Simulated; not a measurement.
## TiFe under strain

All numbers below come from DFT PBEsol, scalar-relativistic, plane waves, PAW. Run with 420 eV cutoff, 18×18×18 k-mesh, Gaussian smearing of 0.10 eV, no spin polarisation.

Starting point, cell and atoms relaxed:

```
CELL_PARAMETERS angstrom
2.91635 0.00000 0.00000
0.00000 2.91635 0.00000
0.00000 0.00000 2.91635
ATOMIC_POSITIONS crystal
Ti 0.50000 0.50000 0.50000
Fe 0.00000 0.00000 0.00000
```

Deformation: all cell vectors scaled alike, the atoms relaxed, all within the symmetry that the strain leaves. Energies are extrapolated to zero smearing.

Task: Give the structure at +1.0 %.

Result:
```
CELL_PARAMETERS angstrom
2.94552 0.00000 0.00000
0.00000 2.94552 0.00000
0.00000 0.00000 2.94552
ATOMIC_POSITIONS crystal
Ti 0.50000 0.50000 0.50000
Fe 0.00000 0.00000 0.00000
```
Space group Pm-3m (221), 7.1 meV/atom over the relaxed crystal.

Cost: 7 of the runs behind this (PBEsol single point; inputs of 2 atoms) took 4.9 to 6.9 s of wall time each (median 5 s), on one thread of Arm Neoverse V1. The hosts were shared with other jobs. The program was a development build.
